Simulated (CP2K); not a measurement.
# TaRu (Pm-3m) in CP2K: reference runs

Aim: a first look at TaRu with PBE, on the cell as given and on a disturbed one.

Everything below comes from runs of CP2K 2026.2. Logs are shortened: lines on timing, memory, paths and dates and some standing lists are left out, and cuts for length are marked.

### Step 1. The crystal as given

It takes space group Pm-3m (No. 221, cubic). Conventional cell: a = 3.187 Å, b = 3.187 Å, c = 3.187 Å, α = 90.00°, β = 90.00°, γ = 90.00°. Ta (site symmetry m-3m) is surrounded by 8 Ru at 2.76 Å. Ru (site symmetry m-3m) has 8 Ta at 2.76 Å as nearest neighbours.

### Step 2. Single point, PBE

File taru_scf.inp:

```
&GLOBAL
  PROJECT taru_scf
  RUN_TYPE ENERGY_FORCE
  PRINT_LEVEL LOW
&END GLOBAL
&FORCE_EVAL
  METHOD QS
  STRESS_TENSOR ANALYTICAL
  &DFT
    BASIS_SET_FILE_NAME BASIS_MOLOPT_UZH
    POTENTIAL_FILE_NAME POTENTIAL_UZH
    &MGRID
      CUTOFF 450
      REL_CUTOFF 60
      NGRIDS 5
    &END MGRID
    &QS
      METHOD GPW
      EPS_DEFAULT 1.0E-10
    &END QS
    &KPOINTS
      SCHEME MONKHORST-PACK 8 8 8
      GAMMA_CENTERED T
      SYMMETRY T
      SYMMETRY_BACKEND SPGLIB
    &END KPOINTS
    &SCF
      SCF_GUESS ATOMIC
      EPS_SCF 1.0E-6
      MAX_SCF 100
      ADDED_MOS 16
      CHOLESKY OFF
      EPS_EIGVAL 1.0E-7
      &DIAGONALIZATION ON
        ALGORITHM STANDARD
      &END DIAGONALIZATION
      &MIXING ON
        METHOD BROYDEN_MIXING
        ALPHA 0.4
        BETA 1.5
        NBUFFER 8
      &END MIXING
      &SMEAR ON
        METHOD FERMI_DIRAC
        ELECTRONIC_TEMPERATURE [K] 580.226
      &END SMEAR
    &END SCF
    &XC
      &XC_FUNCTIONAL PBE
      &END XC_FUNCTIONAL
    &END XC
    &PRINT
      &KPOINTS ON
      &END KPOINTS
      &MULLIKEN ON
      &END MULLIKEN
      &MO ON
        ENERGIES T
        OCCUPATION_NUMBERS T
        &EACH
          QS_SCF 0
        &END EACH
        ADD_LAST NUMERIC
      &END MO
      &LOWDIN ON
      &END LOWDIN
      &HIRSHFELD ON
        SHAPE_FUNCTION DENSITY
      &END HIRSHFELD
    &END PRINT
  &END DFT
  &SUBSYS
    &CELL
      A 3.1870000000 0.0000000000 0.0000000000
      B 0.0000000000 3.1870000000 0.0000000000
      C 0.0000000000 0.0000000000 3.1870000000
      PERIODIC XYZ
    &END CELL
    &COORD
      Ta  1.5935000000 1.5935000000 1.5935000000
      Ru  0.0000000000 0.0000000000 0.0000000000
    &END COORD
    &KIND Ta
      BASIS_SET TZVP-MOLOPT-PBE-GTH-q13
      POTENTIAL GTH-PBE-q13
    &END KIND
    &KIND Ru
      BASIS_SET TZVP-MOLOPT-PBE-GTH-q16
      POTENTIAL GTH-PBE-q16
    &END KIND
    &PRINT
      &ATOMIC_COORDINATES ON
      &END ATOMIC_COORDINATES
      &CELL ON
      &END CELL
    &END PRINT
  &END SUBSYS
  &PRINT
    &FORCES ON
    &END FORCES
    &STRESS_TENSOR ON
    &END STRESS_TENSOR
  &END PRINT
&END FORCE_EVAL
```

Potentials or basis: POTENTIAL_UZH Ta GTH-PBE-q13, Ru GTH-PBE-q16; TZVP-MOLOPT-PBE-GTH basis.

Command:

```
$ OMP_NUM_THREADS=1 cp2k.psmp -i taru_scf.inp -o taru_scf.out
```

taru_scf.out:

```text

 CP2K| version string:                                       CP2K version 2026.2
 CP2K| Input file name                                              taru_scf.inp

 GLOBAL| Force Environment number                                              1
 GLOBAL| Basis set file name                                    BASIS_MOLOPT_UZH
 GLOBAL| Potential file name                                       POTENTIAL_UZH
 GLOBAL| MM Potential file name                                     MM_POTENTIAL
 GLOBAL| Coordinate file name                                      __STD_INPUT__
 GLOBAL| Method name                                                        CP2K
 GLOBAL| Project name                                                   taru_scf
 GLOBAL| Run type                                                   ENERGY_FORCE
 GLOBAL| FFT library                                                       FFTW3
[... 8 lines left out ...]
 GLOBAL| CPU model name                                                  UNKNOWN

 CELL| Volume [angstrom^3]:                                            32.370260
 CELL| Vector a [angstrom]:       3.187     0.000     0.000   |a| =     3.187000
 CELL| Vector b [angstrom]:       0.000     3.187     0.000   |b| =     3.187000
 CELL| Vector c [angstrom]:       0.000     0.000     3.187   |c| =     3.187000
 CELL| Angle (b,c), alpha [degree]:                                    90.000000
 CELL| Angle (a,c), beta  [degree]:                                    90.000000
 CELL| Angle (a,b), gamma [degree]:                                    90.000000
 CELL| Numerically orthorhombic:                                             YES
 CELL| Periodicity                                                           XYZ

 CELL_REF| Volume [angstrom^3]:                                        32.370260
 CELL_REF| Vector a [angstrom     3.187     0.000     0.000   |a| =     3.187000
 CELL_REF| Vector b [angstrom     0.000     3.187     0.000   |b| =     3.187000
 CELL_REF| Vector c [angstrom     0.000     0.000     3.187   |c| =     3.187000
 CELL_REF| Angle (b,c), alpha [degree]:                                90.000000
 CELL_REF| Angle (a,c), beta  [degree]:                                90.000000
 CELL_REF| Angle (a,b), gamma [degree]:                                90.000000
 CELL_REF| Numerically orthorhombic:                                         YES
 CELL_REF| Periodicity                                                       XYZ

[... 9 lines left out ...]

  Total number of            - Atomic kinds:                                   2
                             - Atoms:                                          2
                             - Shell sets:                                     2
                             - Shells:                                        22
                             - Primitive Cartesian functions:                 13
                             - Cartesian basis functions:                     82
                             - Spherical basis functions:                     70

  Maximum angular momentum of- Orbital basis functions:                        3
                             - Local part of the GTH pseudopotential:          2
                             - Non-local part of the GTH pseudopotential:      4

 MODULE QUICKSTEP: ATOMIC COORDINATES IN ANGSTROM

   Atom Kind Element         X             Y             Z       Z(eff)     Mass
      1    1 Ta   73      1.593500      1.593500      1.593500  13.0000 180.9479
      2    2 Ru   44      0.000000      0.000000      0.000000  16.0000 101.0700

 SCF PARAMETERS         Density guess:                                    ATOMIC
                        --------------------------------------------------------
                        max_scf:                                             100
[... 7 lines left out ...]
                        --------------------------------------------------------
                        level_shift [a.u.]:                             0.000000
                        added MOs                                        16    0
                        --------------------------------------------------------
                        Mixing method:                            BROYDEN_MIXING
[... 11 lines left out ...]
 *******************************************************************************
 BRILLOUIN| K-point scheme                                        Monkhorst-Pack
 BRILLOUIN| K-Point grid                                             8    8    8
 BRILLOUIN| Gamma-centered k-point mesh                                     ON
 BRILLOUIN| K-point symmetry accuracy                               0.100000E-05
 BRILLOUIN| K-Point point group symmetrization                                ON
 BRILLOUIN| Symmetry backend                                             SPGLIB
 BRILLOUIN| Symmetry reduction method                                    SPGLIB
 BRILLOUIN| Wavefunction type                                            COMPLEX
 BRILLOUIN| List of Kpoints [2 Pi/Bohr]                                       35
 BRILLOUIN| Number           Weight            X              Y              Z
 BRILLOUIN|     1           0.01562       -0.37500       -0.37500       -0.37500
 BRILLOUIN|     2           0.04688       -0.37500       -0.37500       -0.25000
 BRILLOUIN|     3           0.04688       -0.37500       -0.37500       -0.12500
 BRILLOUIN|     4           0.02344       -0.37500       -0.37500        0.00000
 BRILLOUIN|     5           0.02344       -0.37500       -0.37500        0.50000
 BRILLOUIN|     6           0.04688       -0.37500       -0.25000       -0.25000
[... 27 lines left out ...]
 BRILLOUIN|    34           0.00586        0.00000        0.50000        0.50000
 BRILLOUIN|    35           0.00195        0.50000        0.50000        0.50000
 *******************************************************************************

 Extrapolation method: initial_guess

 Number of electrons:                                                         29
 Number of occupied orbitals:                                                 15
 Number of molecular orbitals:                                                31

 Number of orbital functions:                                                 70
 Number of independent orbital functions:                                     70

 SCF WAVEFUNCTION OPTIMIZATION

  Step     Update method      Time    Convergence         Total energy    Change
  ------------------------------------------------------------------------------
     1 NoMix/Diag. 0.40E+00    6.1     0.88875476      -153.1905772156 -1.53E+02
     2 Broy./Diag. 0.40E+00    4.9     0.26279298      -154.7682355109 -1.58E+00
     3 Broy./Diag. 0.40E+00    4.8     0.05602627      -152.9749626640  1.79E+00
     4 Broy./Diag. 0.40E+00    4.8     0.04907283      -152.7450004209  2.30E-01
     5 Broy./Diag. 0.40E+00    4.8     0.00728145      -152.3948421954  3.50E-01
     6 Broy./Diag. 0.40E+00    4.8     0.00487223      -152.3874136749  7.43E-03
     7 Broy./Diag. 0.40E+00    4.9     0.00123523      -152.4055665187 -1.82E-02
     8 Broy./Diag. 0.40E+00    4.8     0.00073048      -152.3999331316  5.63E-03
     9 Broy./Diag. 0.40E+00    4.8     0.00009587      -152.4024928338 -2.56E-03
    10 Broy./Diag. 0.40E+00    4.8     0.00003991      -152.4019993840  4.93E-04
    11 Broy./Diag. 0.40E+00    4.8     0.00000362      -152.4020854480 -8.61E-05
    12 Broy./Diag. 0.40E+00    4.8     0.00000143      -152.4020671445  1.83E-05
    13 Broy./Diag. 0.40E+00    4.9     0.00000015      -152.4020711871 -4.04E-06

  *** SCF run converged in    13 steps ***

  Electronic density on regular grids:        -28.9999999998        0.0000000002
  Core density on regular grids:               28.9999999979       -0.0000000021
  Total charge density on r-space grids:       -0.0000000018
  Total charge density g-space grids:          -0.0000000018

  Overlap energy of the core charge distribution:               0.00000000001733
  Self energy of the core charge distribution:               -258.15796482238886
  Core Hamiltonian energy:                                     58.68660913662316
  Hartree energy:                                              63.99034636852153
  Exchange-correlation energy:                                -16.92007366917776
  Electronic entropic energy:                                  -0.00098820065734
  Fermi energy:                                                 0.58759941228886

  Total energy:                                              -152.40207118708722
  Total energy (extrapolated to T->0):                       -152.40157708675855

 MO| EIGENVALUES AND OCCUPATION NUMBERS FOR K POINT 1
 MO|
 MO|  Index      Eigenvalue [a.u.]        Eigenvalue [eV]             Occupation
 MO|      1              -2.098958             -57.115556               2.000000
 MO|      2              -1.929726             -52.510520               2.000000
 MO|      3              -1.001318             -27.247240               2.000000
 MO|      4              -1.001140             -27.242406               2.000000
 MO|      5              -1.001140             -27.242406               2.000000
 MO|      6              -0.713201             -19.407193               2.000000
[... 23 lines left out ...]
 MO|     30               1.591233              43.299649               0.000000
 MO|     31               1.665845              45.329935               0.000000
 MO| Sum:                                                              28.109634
 MO| E(Fermi):            0.587599 a.u.         15.989393 eV

 MO| EIGENVALUES AND OCCUPATION NUMBERS FOR K POINT 2
 MO|
 MO|  Index      Eigenvalue [a.u.]        Eigenvalue [eV]             Occupation
 MO|      1              -2.099047             -57.117968               2.000000
 MO|      2              -1.929888             -52.514922               2.000000
 MO|      3              -1.001507             -27.252402               2.000000
 MO|      4              -1.001466             -27.251274               2.000000
 MO|      5              -0.999766             -27.205012               2.000000
 MO|      6              -0.713097             -19.404362               2.000000
[... 435 lines left out ...]
 MO| EIGENVALUES AND OCCUPATION NUMBERS FOR K POINT 14
 MO|
 MO|  Index      Eigenvalue [a.u.]        Eigenvalue [eV]             Occupation
 MO|      1              -2.099134             -57.120328               2.000000
 MO|      2              -1.930050             -52.519334               2.000000
 MO|      3              -1.002524             -27.280078               2.000000
 MO|      4              -1.001934             -27.264017               2.000000
 MO|      5              -0.997682             -27.148305               2.000000
 MO|      6              -0.714275             -19.436419               2.000000
[... 23 lines left out ...]
 MO|     30               1.545689              42.060327               0.000000
 MO|     31               1.549907              42.175119               0.000000
 MO| Sum:                                                              29.329753
 MO| E(Fermi):            0.587599 a.u.         15.989393 eV

 [... the levels of further k-points ...]

 !-----------------------------------------------------------------------------!
                     Mulliken Population Analysis

 #  Atom  Element  Kind  Atomic population                           Net charge
       1     Ta       1         12.710957                              0.289043
       2     Ru       2         16.289043                             -0.289043
 # Total charge                             29.000000                  0.000000

 !-----------------------------------------------------------------------------!

 !-----------------------------------------------------------------------------!
                           Hirshfeld Charges

  #Atom  Element  Kind  Ref Charge     Population                    Net charge
      1       Ta     1      13.000         12.990                         0.010
      2       Ru     2      16.000         16.010                        -0.010

  Total Charge                                                           -0.000
 !-----------------------------------------------------------------------------!

 LOWDIN POPULATION ANALYSIS

 #  Atom  Element  Kind  Atomic population                           Net charge
       1     Ta       1         12.443877                              0.556123
       2     Ru       2         16.556123                             -0.556123
 # Total charge                             29.000000                  0.000000

 ENERGY| Total FORCE_EVAL ( QS ) energy [hartree]           -152.402072063454426

 FORCES| Atomic forces [hartree/bohr]
 FORCES|   Atom     x               y               z               |f|
 FORCES|      1 -1.18390330E-12 -1.32032602E-12  7.40237503E-14   1.77492742E-12
 FORCES|      2  1.05858770E-09  1.05873767E-09  1.05733440E-09   1.83289100E-09
 FORCES| Sum     1.05740380E-09  1.05741735E-09  1.05740842E-09
 FORCES| Total atomic force                                       1.83148760E-09

 STRESS| Analytical stress tensor [bar]
 STRESS|                        x                   y                   z
 STRESS|      x       -3.18723155956E+04   6.08069627800E-04   6.07690479764E-04
 STRESS|      y        6.08069627800E-04  -3.18723155954E+04   6.07658600494E-04
 STRESS|      z        6.07690479764E-04   6.07658600494E-04  -3.18723155953E+04
 STRESS| 1/3 Trace                                            -3.18723155954E+04
 STRESS| Determinant                                          -3.23773165449E+13

 STRESS| Eigenvectors and eigenvalues of the analytical stress tensor [bar]
 STRESS|                        1                   2                   3
 STRESS| Eigenvalues  -3.18723162036E+04  -3.18723162029E+04  -3.18723143798E+04
 STRESS|      x           0.707156851327     -0.408111223922      0.577385847186
 STRESS|      y          -0.707056694205     -0.408327381656      0.577355679430
 STRESS|      z          -0.000137118216      0.816525552753      0.577309278376
```

Run time: 81 s. Hardware: 1 thread of Arm Neoverse V1, shared host; peak memory 0.37 GiB.

Results:

```
Free energy            : -4147.0713 eV
Pressure               : -3.2 GPa
Band gap on the k mesh : none (metal or under the smearing width)
Mulliken charges       : Ta +0.29; Ru -0.29 e
Hirshfeld charges      : Ta +0.01; Ru -0.01 e
```

Caveat: Mulliken charges move with the basis; the basis of atomic orbitals isn't converged, which shifts pressures, moduli and gaps. The run has no spin-orbit coupling, so splittings on Ta are missing.

(Continued in part 2 of 2.)
